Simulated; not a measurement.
# CdS with Se replacing S — gradients around a point defect

Defect: Se replacing S, neutral cell, 54 atoms; a supercell of CdS (zinc blende type, F-43m) built from an entry of the Crystallography Open Database (COD), with the ions relaxed around the defect (PBE).

Space group F-43m (No. 216); a = 17.4990 Å.

```
site  Wyckoff  site symmetry       x       y       z
 Cd1      16e            .3m  0.4139  0.0861  0.4139
 Cd3      24g           2.mm  0.7500  0.0836  0.7500
 Cd5      48h            ..m  0.7502  0.9167  0.5833
Cd14       4d           -43m  0.7500  0.7500  0.7500
Cd18      16e            .3m  0.0833  0.5833  0.9167
  Se       4a           -43m  0.5000  0.0000  0.5000
 S29      48h            ..m  0.6674  0.9996  0.6674
 S32      16e            .3m  0.8333  0.8333  0.6667
 S36      16e            .3m  0.1666  0.6666  0.8334
 S42      24f           2.mm  0.0000  0.6666  0.0000
```

One atom of each set is listed; the run and its k-mesh use a cell of 54 atoms with edges of 12.37, 12.37, 12.37 Å.

Computed with an electronic-structure code: DFT, PBE, plane waves and PAW, scalar-relativistic, 420 eV cutoff, Γ-centred 2×2×2 k-points, Fermi–Dirac smearing 0.01 eV.

Conventions: |V_zz| ≥ |V_yy| ≥ |V_xx|, η = (V_xx − V_yy)/V_zz, C_Q = eQV_zz/h.

Moments used: Q(33S) = -69.40 mb. A dash for C_Q marks nuclei without such a moment.

(1) What gradients do the nuclei at and around the defect feel?

Results:

(1) The run is not spin-polarised.

| site | atoms alike | distance (Å) | to the next image (Å) | V_zz (10²¹ V/m²) | η | C_Q (MHz) |
| --- | --- | --- | --- | --- | --- | --- |
| Se | 1 | 0.00 | 12.37 | 0.00 | – | – |
| Cd1 | 4 | 2.61 | 10.35 | 1.17 | 0.00 | – |
| S29 | 12 | 4.14 | 8.23 | -0.59 | 0.62 | 0.995 |
| Cd5 | 12 | 4.84 | 8.63 | 0.16 | 0.11 | – |
| S42 | 6 | 5.83 | 9.22 | -0.012 | 0.42 | 0.020 |
| Cd3 | 6 | 6.36 | 6.36 | -0.30 | 0.63 | – |
| S36 | 4 | 7.14 | 7.14 | 0.081 | 0.00 | -0.136 |
| S32 | 4 | 7.14 | 7.14 | 0.072 | 0.00 | -0.121 |
| Cd14 | 1 | 7.58 | 7.58 | 0.00 | – | – |
| Cd18 | 4 | 7.58 | 7.58 | 0.056 | 0.00 | – |

In the pure host every site is cubic and has no gradient, so all of these come from the defect and its images; values under about 0.05 can also be noise of the relaxation.

The impurity has 4 Cd at 2.61 Å.

The defect repeats with the cell of 54 atoms, so it feels its images. Cd3, S36, S32, Cd14 and Cd18 lie about as near to a second image as to the first, so V_zz and η there (zeros too) aren't those beside a lone defect. The relaxation keeps the site symmetry -43m of the start, so the impurity can't leave its site; a start off the site could end lower. Without spin–orbit coupling (the program notes it for Cd) the gradients can shift by some per cent, and by up to a factor of two as the program warns.

A run of the calculation behind this (54 atoms in its input) took 2.5 min on 4 threads of Arm Neoverse V2, with a peak memory of 6.8 GiB. Launch command: `dft run input.yaml --threads 4 --pin off --max-ram 8192MiB --backend cpu --events-out ev --progress --plain --runs-dir out`. The machine was shared, so the time is rough. The program was a development build.
